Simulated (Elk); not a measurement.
## NdZn: density and ELF between two neighbours

```xyz
2
Lattice="3.6708 0.0000 0.0000 0.0000 3.6708 0.0000 0.0000 0.0000 3.6708" Properties=species:S:1:pos:R:3 pbc="T T T"
Nd    0.0000    0.0000    0.0000
Zn    1.8354    1.8354    1.8354
```

Atom numbers follow the list: Nd1, Zn2.

Structure from Materials Project entry mp-1053 (possibly hypothetical), not relaxed further.

Where the f shell is localised, expect the real compound to differ from this run without U.

Runs of this kind can end on a higher state of the open shell or of the magnetic order, so this needn't be the ground state of the method.

No spin–orbit coupling, which matters for the heavy atoms here.

Method: DFT, PBE, all-electron APW+lo, Dirac cores, scalar-relativistic bands (Elk 11.2.3 with local patches).

Sampling and basis: a Γ-centred 8×8×8 k mesh, Fermi–Dirac smearing of 0.0816 eV, R·Kmax = 8 on the mean sphere radius, lmax = 10, spin-polarised from start moments Nd1 up, ending with a cell moment of 3.92 μB; no run of a second program bears this one out, and levels, gaps and moments can depend on Elk's basis and start.

The line runs from the nucleus of Zn2 to its nearest neighbour, Nd1 or a periodic image of it, 3.179 Å away.

Sphere radii: Nd 2.80, Zn 2.40 bohr.

The ELF can kink where the line crosses a sphere's surface.

Rows next to the minimum are withheld:

| x (Å) | density (e/Å³) | ELF | spin density (μB/Å³) |
| --- | --- | --- | --- |
| 0.108 | 484 | 0.77 | -0.0218 |
| 0.216 | 65.6 | 0.33 | -0.0122 |
| 0.323 | 34.9 | 0.76 | -0.00588 |
| 0.431 | 14.3 | 0.72 | -0.00415 |
| 0.539 | 5.51 | 0.55 | -0.00223 |
| 0.647 | 2.27 | 0.35 | -3.75e-05 |
| 0.754 | 1.08 | 0.22 | 0.00204 |
| 0.862 | 0.594 | 0.18 | 0.00383 |
| 0.970 | 0.379 | 0.18 | 0.00533 |
| 1.078 | 0.27 | 0.22 | 0.00659 |
| 1.940 | 0.316 | 0.35 | 0.0497 |
| 2.047 | 0.492 | 0.55 | 0.0801 |
| 2.155 | 0.796 | 0.72 | 0.135 |
| 2.263 | 1.3 | 0.79 | 0.237 |
| 2.371 | 2.08 | 0.78 | 0.429 |
| 2.479 | 3.32 | 0.64 | 0.8 |
| 2.586 | 5.71 | 0.45 | 1.54 |
| 2.694 | 12.9 | 0.53 | 3.05 |
| 2.802 | 37.6 | 0.79 | 6.03 |
| 2.910 | 86 | 0.68 | 10.6 |
| 3.017 | 321 | 0.53 | 11.2 |

Task: What are the place and value of the density minimum between the two nuclei?

Result: 0.15 e/Å³, about 1.51 Å from Zn2, where the ELF is 0.19.

Time and hardware: the Elk run behind this (2 atoms in its input) needed 2.8 min of wall time on one thread (processor not recorded). Launch command: `OMP_NUM_THREADS=1 elk`.
